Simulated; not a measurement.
As on a Ga site in GaAs

Computed with DFT LDA, scalar-relativistic, plane waves, PAW. (420 eV cutoff, 2×2×2 k-mesh, Gaussian smearing of 0.02 eV, collinear spin in charge +1 alone)

Host crystal, relaxed:

```
Ga As
1.0
     0.00000    2.80169    2.80169
     2.80169    0.00000    2.80169
     2.80169    2.80169    0.00000
Ga As
1 1
Direct
  0.00000 0.00000 0.00000
  0.75000 0.75000 0.75000
```

Supercell of 54 atoms, rows in host cell vectors: 0 3 0; 0 0 3; 3 0 0. Atoms relax at the host's cell from a start displaced at random by 0.06 Å near the defect, so other minima may exist. The cell is small, so energies carry finite-size errors of tenths of an eV. The host's Kohn–Sham gap is 0.49 eV.

Starting moments were lost in some runs.

Defect: As on a Ga site, charge 0.

Command:

```bash
dft run input.yaml --threads 8 --pin off --max-ram 20480MiB --backend cpu --events-out ev --progress --plain --runs-dir out
```

The input:

```yaml
crystal:
  lattice:
    - [8.4050723565, 0.0, 8.4050723565]
    - [8.4050723565, 8.4050723565, 0.0]
    - [0.0, 8.4050723565, 8.4050723565]
  atoms:
    - { symbol: As, position: [0.0130402731, -0.0052167393, -0.0034577997] }
    - { symbol: Ga, position: [0.0, 0.3333333333, 0.0] }
    - { symbol: Ga, position: [0.0, 0.6666666667, 0.0] }
    - { symbol: Ga, position: [0.3333333333, 0.0, 0.0] }
    - { symbol: Ga, position: [0.3333333333, 0.3333333333, 0.0] }
    - { symbol: Ga, position: [0.3333333333, 0.6666666667, 0.0] }
    - { symbol: Ga, position: [0.6666666667, 0.0, 0.0] }
    - { symbol: Ga, position: [0.6666666667, 0.3333333333, 0.0] }
    - { symbol: Ga, position: [0.6666666667, 0.6666666667, 0.0] }
    - { symbol: Ga, position: [0.0, 0.0, 0.3333333333] }
    - { symbol: Ga, position: [0.0, 0.3333333333, 0.3333333333] }
    - { symbol: Ga, position: [0.0, 0.6666666667, 0.3333333333] }
    - { symbol: Ga, position: [0.3333333333, 0.0, 0.3333333333] }
    - { symbol: Ga, position: [0.3333333333, 0.3333333333, 0.3333333333] }
    - { symbol: Ga, position: [0.3333333333, 0.6666666667, 0.3333333333] }
    - { symbol: Ga, position: [0.6666666667, 0.0, 0.3333333333] }
    - { symbol: Ga, position: [0.6666666667, 0.3333333333, 0.3333333333] }
    - { symbol: Ga, position: [0.6666666667, 0.6666666667, 0.3333333333] }
    - { symbol: Ga, position: [0.0, 0.0, 0.6666666667] }
    - { symbol: Ga, position: [0.0, 0.3333333333, 0.6666666667] }
    - { symbol: Ga, position: [0.0, 0.6666666667, 0.6666666667] }
    - { symbol: Ga, position: [0.3333333333, 0.0, 0.6666666667] }
    - { symbol: Ga, position: [0.3333333333, 0.3333333333, 0.6666666667] }
    - { symbol: Ga, position: [0.3333333333, 0.6666666667, 0.6666666667] }
    - { symbol: Ga, position: [0.6666666667, 0.0, 0.6666666667] }
    - { symbol: Ga, position: [0.6666666667, 0.3333333333, 0.6666666667] }
    - { symbol: Ga, position: [0.6666666667, 0.6666666667, 0.6666666667] }
    - { symbol: As, position: [0.25, 0.25, 0.25] }
    - { symbol: As, position: [0.25, 0.5833333333, 0.25] }
    - { symbol: As, position: [0.25, 0.9166666667, 0.25] }
    - { symbol: As, position: [0.5833333333, 0.25, 0.25] }
    - { symbol: As, position: [0.5833333333, 0.5833333333, 0.25] }
    - { symbol: As, position: [0.5833333333, 0.9166666667, 0.25] }
    - { symbol: As, position: [0.9166666667, 0.25, 0.25] }
    - { symbol: As, position: [0.9166666667, 0.5833333333, 0.25] }
    - { symbol: As, position: [0.9142337532, 0.91913618, 0.2466722358] }
    - { symbol: As, position: [0.25, 0.25, 0.5833333333] }
    - { symbol: As, position: [0.25, 0.5833333333, 0.5833333333] }
    - { symbol: As, position: [0.25, 0.9166666667, 0.5833333333] }
    - { symbol: As, position: [0.5833333333, 0.25, 0.5833333333] }
    - { symbol: As, position: [0.5833333333, 0.5833333333, 0.5833333333] }
    - { symbol: As, position: [0.5833333333, 0.9166666667, 0.5833333333] }
    - { symbol: As, position: [0.9166666667, 0.25, 0.5833333333] }
    - { symbol: As, position: [0.9166666667, 0.5833333333, 0.5833333333] }
    - { symbol: As, position: [0.9166666667, 0.9166666667, 0.5833333333] }
    - { symbol: As, position: [0.25, 0.25, 0.9166666667] }
    - { symbol: As, position: [0.25, 0.5833333333, 0.9166666667] }
    - { symbol: As, position: [0.2357635974, 0.9187622889, 0.9199473896] }
    - { symbol: As, position: [0.5833333333, 0.25, 0.9166666667] }
    - { symbol: As, position: [0.5833333333, 0.5833333333, 0.9166666667] }
    - { symbol: As, position: [0.5833333333, 0.9166666667, 0.9166666667] }
    - { symbol: As, position: [0.9216524103, 0.2483906877, 0.9134115886] }
    - { symbol: As, position: [0.9166666667, 0.5833333333, 0.9166666667] }
    - { symbol: As, position: [0.9307370963, 0.9230968534, 0.9059688932] }
  host:
    lattice:
      - [0.0, 2.8016907855, 2.8016907855]
      - [2.8016907855, 0.0, 2.8016907855]
      - [2.8016907855, 2.8016907855, 0.0]
    atoms:
      - { symbol: Ga, position: [0.0, 0.0, 0.0] }
      - { symbol: As, position: [0.75, 0.75, 0.75] }
basis:
  ecutwfc: 420
  xc_grid: 2
kpoints:
  mp_grid: { grid: [2, 2, 2], shift: [0.0, 0.0, 0.0] }
hamiltonian:
  xc: lda
scf:
  occupations: { method: gaussian, width: 0.02 }
output:
  forces: true
  stress: false
  eigenvalues: true
  charged_corrections:
    defect_position: [0.0, 0.0, 0.0]
    epsilon: [[15.8256, 0.0, 0.0], [0.0, 15.8256, 0.0], [0.0, 0.0, 15.8256]]
  write_density: true
  write_potential: true
  elf: true
  volumetric_format: npy
relax:
  adjacent_minimum: "off"
  f_tol: 0.025
  max_steps: 45
```

From the output:

```
Warning: RAYON_NUM_THREADS=8 ignored (pool sized by the plan → 8); use --threads N
Crystal: 54 atoms, lattice volume = 1187.557 Å³
Basis set: ecut = 420 eV, 23289 PW (Γ), exchange–correlation on 160×160×160 points (8 copies of the dense FFT grid, shifted against one another)
Bands: 455, of which v1, the nominal top of the filled ones, is band 379 counted from 1 (378 counted from 0)
Symmetry: 1 space group operations
Space group: P1 (ITA 1), of the structure as read, at distance tolerance 1.1e-4 Å
k-points: 8
relax step   1: F+E_penalty+E_count = -230058.04647620 eV  Δ(F+E_penalty+E_count) = +0.000e0 eV  max|allowed force component| = 2.538e0 eV/Å  Δτ_max = 0.0000 Å
relax step   2: F+E_penalty+E_count = -230058.86675536 eV  Δ(F+E_penalty+E_count) = -8.203e-1 eV  max|allowed force component| = 8.905e-1 eV/Å  Δτ_max = 0.1923 Å
relax step   3: F+E_penalty+E_count = -230059.01206224 eV  Δ(F+E_penalty+E_count) = -1.453e-1 eV  max|allowed force component| = 1.552e-1 eV/Å  Δτ_max = 0.1094 Å
relax step   4: F+E_penalty+E_count = -230059.02820213 eV  Δ(F+E_penalty+E_count) = -1.614e-2 eV  max|allowed force component| = 7.420e-3 eV/Å  Δτ_max = 0.0297 Å
relax step   5: F+E_penalty+E_count = -230059.02820276 eV  Δ(F+E_penalty+E_count) = -6.322e-7 eV  max|allowed force component| = 7.349e-3 eV/Å  Δτ_max = 0.0000 Å
SCF converged after 4 iterations
Free energy (F): -230059.028203 eV
E sigma→0 (E₀):  -230059.026274 eV
Fermi energy:    9.022362 eV
```

The relaxation gained 0.98 eV in 5 steps. It took 5.3 min on 8 threads of Intel(R) Xeon(R) Platinum 8259CL CPU @ 2.50GHz (Skylake/Cascade Lake) (shared host), peak memory 17 GiB.